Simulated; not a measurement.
# LaTe (Fm-3m): reference runs

Aim: a first look at LaTe with PBE, on the cell as given and on a disturbed one.

Everything below comes from runs of the program. Logs are shortened: lines on timing, memory, paths and dates and some standing lists are left out, and cuts for length are marked.

**1. The structure**

Symmetry: Fm-3m, No. 225, cubic system. The conventional cell has a = 6.436 Å, b = 6.436 Å, c = 6.436 Å, α = 90.00°, β = 90.00°, γ = 90.00°. La (site symmetry m-3m) has 6 Te at 3.22 Å as nearest neighbours. Te (site symmetry m-3m) is surrounded by 6 La at 3.22 Å.

**2. Single point, PBE**

The input, input.yaml:

```yaml
crystal:
  lattice:
    - [0.0, 3.218, 3.218]
    - [3.218, 0.0, 3.218]
    - [3.218, 3.218, 0.0]
  atoms:
    - { symbol: La, position: [0.0, 0.0, 0.0] }
    - { symbol: Te, position: [0.5, 0.5, 0.5] }
hamiltonian:
  xc: pbe
  pseudopotentials: { kind: paw }
kpoints:
  mp_grid: { grid: [7, 7, 7] }
scf:
  occupations: { method: fermi_dirac, width: 0.05 }
output:
  forces: true
  stress: true
  eigenvalues: true
```

Potentials or basis: built-in PAW.

Command:

```
$ dft run input.yaml --threads 1 --pin off --max-ram 2560MiB --backend cpu --events-out ev --progress --plain --runs-dir out
```

Standard output:

```text
Warning: RAYON_NUM_THREADS=1 ignored (pool sized by the plan → 1); use --threads N
Engine: dft, aarch64-unknown-linux-gnu
Pseudopotentials: kind: paw
Pseudopotential: La, paw, valence charge 11, recommended cutoff 420 eV (normal), La.paw
Pseudopotential: Te, paw, valence charge 16, recommended cutoff 420 eV (normal), Te.paw
Functional definition: PBE
  parameter kappa = 0.804
  parameter beta = 0.06672455060314922
  exchange = pbe_x(kappa = kappa, mu = beta*pi^2/3)
  correlation = pbe_c(beta = beta)
Crystal: 2 atoms, lattice volume = 66.648 Å³
Basis set: ecut = 420 eV, 1291 PW (Γ), exchange–correlation on 64×64×64 points (8 copies of the dense FFT grid, shifted against one another)
Bands: 18, of which v1, the nominal top of the filled ones, is band 14 counted from 1 (13 counted from 0)
Symmetry: 48 space group operations
Space group: Fm-3m (ITA 225), of the structure as read, at distance tolerance 4.1e-5 Å
k-points: 20 of 343
Non-local potential: La, projectors of the file, l = 0: 3, l = 1: 2, l = 2: 2, l = 3: 3
Non-local potential: Te, projectors of the file, l = 0: 2, l = 1: 2, l = 2: 2, l = 3: 2
PAW form: soft (Blöchl's): semilocal exchange-correlation on the pseudo side does not see the compensation charge
PAW one-centre angular grid: La, 590 points (default); XC on 64 Gauss nodes
PAW one-centre angular grid: Te, 590 points (default); XC on 64 Gauss nodes
Initial density: superposition of atomic densities (neutral atoms: chi_scale 0, normalization atom), corrected by the library's trained network
Initial wavefunctions: pseudopotential atomic-orbital guess
Functional: x = pbe(κ = 0.804, μ = 0.2195149727645171), c = pbe(β = 0.06672455060314922)
SCF iter   1: F=—  HF=-13233.227768 eV  |F-HF|=—  |Δ(HF+E_count)|=         —  Δρ=1.77e-3  dr2=2.10e-3  ethr=1.77e-3  ⟨swp⟩=5.9  Hψ=1676  notcnv=0
preconditioner: auto → Kerker (q_TF=auto, 2.347 Å⁻¹)  [metal: Δε(μ)=0.072 eV  Ē_g=11.092 eV  σ=0.050 eV  W_gap=0.34  n_scr=14 (ndim 8)  ℏωp=17.6 eV  f_vac=0.000  D(μ)=1.62/eV (n_scr^D=14)]
SCF iter   2: F=—  HF=-13233.226257 eV  |F-HF|=—  |Δ(HF+E_count)|=   1.51e-3  Δρ=7.84e-4  dr2=5.79e-4  ethr=7.77e-6  ⟨swp⟩=2.0  Hψ=880  notcnv=0
SCF iter   3: F=—  HF=-13233.226213 eV  |F-HF|=—  |Δ(HF+E_count)|=   4.40e-5  Δρ=3.13e-4  dr2=1.06e-4  ethr=2.15e-6  ⟨swp⟩=3.0  Hψ=678  notcnv=0
SCF iter   4: F=—  HF=-13233.226223 eV  |F-HF|=—  |Δ(HF+E_count)|=   9.93e-6  Δρ=1.42e-4  dr2=2.33e-5  ethr=3.91e-7  ⟨swp⟩=2.4  Hψ=499  notcnv=0
SCF iter   5: F=—  HF=-13233.226225 eV  |F-HF|=—  |Δ(HF+E_count)|=   2.88e-6  Δρ=3.64e-5  dr2=1.14e-6  ethr=8.63e-8  ⟨swp⟩=2.0  Hψ=451  notcnv=0
SCF iter   6: F=-13233.226226 eV  HF=-13233.226226 eV  |F-HF|=1.48e-8  |Δ(HF+E_count)|=   4.95e-7  Δρ=1.06e-5  dr2=7.55e-8  ethr=3.70e-10  ⟨swp⟩=3.9  Hψ=1778  notcnv=0
SCF 1 converged in 6 iterations: F = -13233.226226 eV  dr2 = 7.55e-8
SCF converged after 6 iterations
Free energy (F): -13233.226226 eV
Harris-Foulkes:  -13233.226226 eV  (|F-HF|=1.48e-8)
Internal energy: -13233.212383 eV  (E = F + TS)
E sigma→0 (E₀):  -13233.219304 eV
Entropy (-TS):   -0.013843 eV (-6.921 meV/atom)
Fermi energy:    11.614959 eV
--- Per-component energies (eV) ---
  E_band       = -278.952516
  E_kinetic    = 373.309903
  E_local      = -1631.561192  (includes V_loc(G=0)·N_el)
  E_nonlocal   = -212.791072
  E_hartree    = 945.282775
  E_xc         = -264.110775
  E_vxc        = -252.495789  (∫ρ·V_xc dr)
  E_paw        = -10080.601892  (= ΣΔE_a)
  E_vpaw       = -445.973599  (= ΣTr[D̂ρ^β])
  E_aug_tail   = -0.000190  (compensation charges beyond the density's cutoff)
  E_ewald      = -2362.739939
  E_smearing   = -0.013843  (= −TS)
  E_closure    = 0.000000  (closes the sum)
  Σ components = -13233.226226   (vs F -13233.226226, Δ=0.00e0)
--- Forces (eV/Å), atoms counted from 1 ---
  atom   1  La    -0.00000000    -0.00000000    -0.00000000
  atom   2  Te     0.00000000    -0.00000000    -0.00000000
  max |Σ_I F_I| component: 2.88e-29 eV/Å
--- Stress (GPa, compression-positive) ---
        1.413262       0.000000      -0.000000
       -0.000000       1.413262       0.000000
        0.000000      -0.000000       1.413262
  P = ⅓ Tr σ = 1.4133 GPa (14.133 kbar)
--- Band table (eV; the first three rows and the last of 20) ---
  k-point 0: bands = ["-25.8916", "-25.8916", "-25.8688", "-25.8688", "-25.8688", "-21.8942", "-5.5605", "-5.5605", "-5.5605", "-0.7796", "9.2303", "9.2303", "9.2303", "11.5463", "11.5463", "11.5463", "12.2013", "12.2013"]
  k-point 1: bands = ["-25.8916", "-25.8916", "-25.8687", "-25.8687", "-25.8687", "-21.8899", "-5.6609", "-5.5626", "-5.5626", "-0.5779", "8.4278", "8.7801", "8.7801", "11.5819", "11.7851", "11.7851", "12.5852", "12.5852"]
  k-point 2: bands = ["-25.8917", "-25.8917", "-25.8686", "-25.8684", "-25.8684", "-21.8804", "-5.8670", "-5.5673", "-5.5673", "-0.1203", "7.1974", "8.1003", "8.1003", "11.7922", "12.3092", "12.3092", "12.8350", "12.8350"]
  k-point 19: bands = ["-25.8938", "-25.8915", "-25.8685", "-25.8682", "-25.8678", "-21.8614", "-5.8047", "-5.7753", "-5.6662", "-0.1196", "7.4222", "7.9872", "8.0590", "11.7290", "12.3019", "12.7843", "12.8132", "12.8663"]
```

Run time: 1.8 s. Hardware: 1 thread of Arm Neoverse V1, shared host; peak memory 0.33 GiB.

Results:

| Quantity | Value |
| --- | --- |
| Free energy | -13233.2262 eV |
| Pressure | 1.4 GPa |
| Band gap on the k mesh | none (metal or under the smearing width) |

**3. Single point, PBE (atoms moved at random, drawn with an rms of 0.05 Å)**

input.yaml, as its differences from that of step 2:

```diff
@@ -6,4 +6,4 @@
   atoms:
-    - { symbol: La, position: [0.0, 0.0, 0.0] }
-    - { symbol: Te, position: [0.5, 0.5, 0.5] }
+    - { symbol: La, position: [-0.006814, 0.008744, 0.003056] }
+    - { symbol: Te, position: [0.489795, 0.50318, 0.506773] }
 hamiltonian:
```

Potentials or basis: built-in PAW.

Command:

```
$ dft run input.yaml --threads 1 --pin off --max-ram 2560MiB --backend cpu --events-out ev --progress --plain --runs-dir out
```

Standard output:

```text
Warning: RAYON_NUM_THREADS=1 ignored (pool sized by the plan → 1); use --threads N
[... 9 set-up lines as earlier in the session ...]
Crystal: 2 atoms, lattice volume = 66.648 Å³
Basis set: ecut = 420 eV, 1291 PW (Γ), exchange–correlation on 64×64×64 points (8 copies of the dense FFT grid, shifted against one another)
Bands: 18, of which v1, the nominal top of the filled ones, is band 14 counted from 1 (13 counted from 0)
Symmetry: 1 space group operations
Space group: P1 (ITA 1), of the structure as read, at distance tolerance 4.1e-5 Å
k-points: 172 of 343 (time reversal used)
[... 8 set-up lines as earlier in the session ...]
SCF iter   1: F=—  HF=-13233.225331 eV  |F-HF|=—  |Δ(HF+E_count)|=         —  Δρ=1.76e-3  dr2=2.09e-3  ethr=1.77e-3  ⟨swp⟩=6.0  Hψ=14611  notcnv=0
preconditioner: auto → Kerker (q_TF=auto, 2.347 Å⁻¹)  [metal: Δε(μ)=0.070 eV  Ē_g=11.092 eV  σ=0.050 eV  W_gap=0.34  n_scr=14 (ndim 8)  ℏωp=17.6 eV  f_vac=0.000  D(μ)=1.62/eV (n_scr^D=14)]
SCF iter   2: F=—  HF=-13233.223787 eV  |F-HF|=—  |Δ(HF+E_count)|=   1.54e-3  Δρ=7.92e-4  dr2=5.83e-4  ethr=7.74e-6  ⟨swp⟩=2.0  Hψ=7568  notcnv=0
SCF iter   3: F=—  HF=-13233.223744 eV  |F-HF|=—  |Δ(HF+E_count)|=   4.26e-5  Δρ=3.14e-4  dr2=1.05e-4  ethr=2.16e-6  ⟨swp⟩=3.0  Hψ=5734  notcnv=0
SCF iter   4: F=—  HF=-13233.223754 eV  |F-HF|=—  |Δ(HF+E_count)|=   9.47e-6  Δρ=1.42e-4  dr2=2.34e-5  ethr=3.87e-7  ⟨swp⟩=2.4  Hψ=4407  notcnv=0
SCF iter   5: F=—  HF=-13233.223758 eV  |F-HF|=—  |Δ(HF+E_count)|=   3.80e-6  Δρ=3.66e-5  dr2=1.14e-6  ethr=8.66e-8  ⟨swp⟩=2.0  Hψ=3875  notcnv=0
SCF iter   6: F=-13233.223758 eV  HF=-13233.223758 eV  |F-HF|=1.64e-8  |Δ(HF+E_count)|=   4.98e-7  Δρ=1.05e-5  dr2=7.44e-8  ethr=3.70e-10  ⟨swp⟩=4.1  Hψ=15828  notcnv=0
SCF 1 converged in 6 iterations: F = -13233.223758 eV  dr2 = 7.44e-8
SCF converged after 6 iterations
Free energy (F): -13233.223758 eV
Harris-Foulkes:  -13233.223758 eV  (|F-HF|=1.64e-8)
Internal energy: -13233.209903 eV  (E = F + TS)
E sigma→0 (E₀):  -13233.216831 eV
Entropy (-TS):   -0.013855 eV (-6.928 meV/atom)
Fermi energy:    11.614446 eV
--- Per-component energies (eV) ---
  E_band       = -278.953954
  E_kinetic    = 373.320294
  E_local      = -1631.700563  (includes V_loc(G=0)·N_el)
  E_nonlocal   = -212.791905
  E_hartree    = 945.348444
  E_xc         = -264.114301
  E_vxc        = -252.500356  (∫ρ·V_xc dr)
  E_paw        = -10080.600794  (= ΣΔE_a)
  E_vpaw       = -445.971819  (= ΣTr[D̂ρ^β])
  E_aug_tail   = -0.000190  (compensation charges beyond the density's cutoff)
  E_ewald      = -2362.670887
  E_smearing   = -0.013855  (= −TS)
  E_closure    = 0.000000  (closes the sum)
  Σ components = -13233.223758   (vs F -13233.223758, Δ=0.00e0)
--- Forces (eV/Å), atoms counted from 1 ---
  atom   1  La    -0.03376888     0.00595965    -0.16415454
  atom   2  Te     0.03377021    -0.00595983     0.16416135
  max |Σ_I F_I| component: 6.81e-6 eV/Å
--- Stress (GPa, compression-positive) ---
        1.413586       0.000130      -0.003582
        0.000130       1.411201       0.000632
       -0.003582       0.000632       1.469008
  P = ⅓ Tr σ = 1.4313 GPa (14.313 kbar)
--- Band table (eV; the first three rows and the last of 172) ---
  k-point 0: bands = ["-25.8917", "-25.8917", "-25.8689", "-25.8689", "-25.8689", "-21.8939", "-5.5610", "-5.5603", "-5.5602", "-0.7794", "9.2275", "9.2277", "9.2277", "11.5465", "11.5486", "11.5487", "12.2017", "12.2046"]
  k-point 1: bands = ["-25.8918", "-25.8918", "-25.8689", "-25.8688", "-25.8688", "-21.8897", "-5.6610", "-5.5628", "-5.5624", "-0.5778", "8.4244", "8.7788", "8.7816", "11.5809", "11.7849", "11.7854", "12.5858", "12.5866"]
  k-point 2: bands = ["-25.8919", "-25.8919", "-25.8688", "-25.8686", "-25.8686", "-21.8802", "-5.8672", "-5.5675", "-5.5671", "-0.1202", "7.1966", "8.1001", "8.1014", "11.7913", "12.3086", "12.3089", "12.8352", "12.8353"]
  k-point 171: bands = ["-25.8925", "-25.8919", "-25.8686", "-25.8684", "-25.8683", "-21.8689", "-5.9915", "-5.6245", "-5.5826", "0.2024", "6.5587", "7.7251", "7.7862", "12.2540", "12.5595", "12.6423", "12.8516", "12.8871"]
```

Wall time 20 s (1 thread of Arm Neoverse V1, shared host); peak memory 0.5 GiB.

What came out:

* Free energy: -13233.2238 eV
* Pressure: 1.4 GPa
* Largest force: 0.168 eV/Å
* Band gap on the k mesh: none (metal or under the smearing width)

Forces on the atoms (eV/Å):
```
La  -0.034  0.006 -0.164
Te   0.034 -0.006  0.164
```

Levels at points of the mesh, in eV from the Fermi level:
| k point | band 10 | band 11 | band 12 | band 13 | band 14 | band 15 | band 16 | band 17 |
| --- | --- | --- | --- | --- | --- | --- | --- | --- |
| (0.00, 0.00, 0.00) | -12.39 | -2.39 | -2.39 | -2.39 | -0.07 | -0.07 | -0.07 | 0.59 |

Spin-orbit coupling is left out, which matters for the levels of La, Te.
